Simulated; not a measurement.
# TiAu: band structure with r2SCAN

TiAu:

```
Au Ti
1.0
     4.61507    0.00000    0.00000
     0.00000    2.95519    0.00000
     0.00000    0.00000    4.94751
Au Ti
2 2
Cartesian
  3.4613 1.4776 3.3440
  1.1538 1.4776 1.6035
  3.4613 0.0000 0.8896
  1.1538 0.0000 4.0579
```

The cell is a database's computed one.

```json
{"Program": "unnamed code", "Task": "band structure", "Functional": "r2SCAN", "Potentials or basis": "built-in PAW", "Cutoff": "500 eV (not typed: the program's choice for these potentials)", "k mesh": "6 × 9 × 6", "Occupations": "fermi-dirac, width 0.05 eV", "Spin": "spin-orbit coupling, no magnetisation", "Path": "[[\"G\", \"X\", \"S\", \"Y\", \"G\", \"Z\", \"U\", \"R\", \"T\", \"Z\"], [\"Y\", \"T\"], [\"U\", \"X\"], [\"S\", \"R\"]]", "Points for each segment of the path": "14"}
```

```yaml
Pressure: -3.5 GPa
Largest_force: 0.380 eV/Å
Band_gap_on_the_k_mesh: none (metal or under the smearing width)
```

Forces on the atoms (eV/Å):
```
Au   0.000  0.000  0.152
Au   0.000  0.000 -0.152
Ti   0.000  0.000  0.380
Ti   0.000  0.000 -0.380
```

Stress tensor (GPa, compression positive):
```
-2.24  0.00  0.00
 0.00 -5.50  0.00
 0.00  0.00 -2.78
```

Levels at the corners of the path, in eV from the Fermi level:
| point | band 60 | band 61 | band 62 | band 63 | band 64 | band 65 | band 66 | band 67 | band 68 | band 69 |
| --- | --- | --- | --- | --- | --- | --- | --- | --- | --- | --- |
| Γ | -0.46 | -0.26 | -0.26 | 0.03 | 0.03 | 0.05 | 0.05 | 1.76 | 1.76 | 2.07 |
| X | -1.16 | -0.92 | -0.92 | -0.08 | -0.08 | -0.04 | -0.04 | 1.10 | 1.10 | 1.91 |
| S | -1.38 | -0.90 | -0.90 | -0.90 | -0.90 | 0.48 | 0.48 | 0.48 | 0.48 | 2.37 |
| Y | -0.65 | 0.08 | 0.08 | 0.08 | 0.08 | 0.49 | 0.49 | 0.49 | 0.49 | 1.78 |
| Γ | -0.46 | -0.26 | -0.26 | 0.03 | 0.03 | 0.05 | 0.05 | 1.76 | 1.76 | 2.07 |
| Z | -0.65 | -0.48 | -0.48 | -0.24 | -0.24 | -0.14 | -0.14 | 1.02 | 1.02 | 1.59 |
| U | -0.82 | -0.15 | -0.15 | 0.18 | 0.18 | 0.41 | 0.41 | 2.14 | 2.14 | 2.33 |
| R | -0.52 | 0.19 | 0.19 | 0.19 | 0.19 | 0.73 | 0.73 | 0.73 | 0.73 | 2.08 |
| T | -2.83 | -0.62 | -0.62 | -0.62 | -0.62 | 0.68 | 0.68 | 0.68 | 0.68 | 1.33 |
| Z | -0.65 | -0.48 | -0.48 | -0.24 | -0.24 | -0.14 | -0.14 | 1.02 | 1.02 | 1.59 |
| Y | -0.65 | 0.08 | 0.08 | 0.08 | 0.08 | 0.49 | 0.49 | 0.49 | 0.49 | 1.78 |
| T | -2.83 | -0.62 | -0.62 | -0.62 | -0.62 | 0.68 | 0.68 | 0.68 | 0.68 | 1.33 |
| U | -0.82 | -0.15 | -0.15 | 0.18 | 0.18 | 0.41 | 0.41 | 2.14 | 2.14 | 2.33 |
| X | -1.16 | -0.92 | -0.92 | -0.08 | -0.08 | -0.04 | -0.04 | 1.10 | 1.10 | 1.91 |
| S | -1.38 | -0.90 | -0.90 | -0.90 | -0.90 | 0.48 | 0.48 | 0.48 | 0.48 | 2.37 |
| R | -0.52 | 0.19 | 0.19 | 0.19 | 0.19 | 0.73 | 0.73 | 0.73 | 0.73 | 2.08 |

Wall time 81 s on 2 threads of Intel(R) Xeon(R) 6975P-C (Granite Rapids), with other jobs on the host, peak memory 1.4 GiB.

Caveat: the PAW data sets come from PBE, with cores solved anew for the run's functional, which leaves a small shift of forces and pressure.
